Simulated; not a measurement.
**TlBi2: the effect of target pressure**

The system is TlBi2.

```xyz
3
Lattice="5.7087 0.0000 0.0000 -2.8543 4.9438 0.0000 0.0000 0.0000 3.3938" Properties=species:S:1:pos:R:3 pbc="T T T"
Bi    0.0000    3.2959    1.6969
Bi    2.8543    1.6479    1.6969
Tl    0.0000    0.0000    0.0000
```

The cell is a database's computed one.

Alike in all runs:

```yaml
Program: an electronic-structure code
Task: relaxation of cell and atoms
Functional: PBEsol
Potentials_or_basis: built-in PAW
Cutoff: "420 eV (not typed: the program's choice for these potentials)"
k_mesh: 6 × 6 × 8
Occupations: fermi-dirac, width 0.05 eV
Spin: no spin polarisation
```

Each run relaxes the cell or the atoms first.

One run gave: relaxed volume 30.55 Å³/atom. Which target pressure did it use?
A. 30 GPa
B. 10 GPa
C. 2 GPa
D. 0 GPa
E. 5 GPa

D.

```tsv
target pressure	relaxed volume (Å³/atom)
0 GPa	30.55
2 GPa	29.40
5 GPa	28.06
10 GPa	26.40
20 GPa	24.15
30 GPa	22.63
```

Caveats: the plane-wave basis is chosen anew once the cell has moved, so the energies of steps on either side of that aren't comparable; the PAW data sets come from PBE, with cores solved anew for the run's functional, which leaves a small shift of forces and pressure; the volume moved by over 15 % (some runs).

Cost: 6 timed runs behind this (PBEsol cell relaxation; inputs of 3 atoms) took 6.2 to 11 s of wall time each (median 8 s), on 2 threads of Intel Xeon 6975P-C (Granite Rapids). Launch command: `dft run input.yaml --threads 2 --pin off --max-ram 5632MiB --backend cpu --events-out ev --progress --plain --runs-dir out`. The hosts were shared with other jobs. The program was a development build.
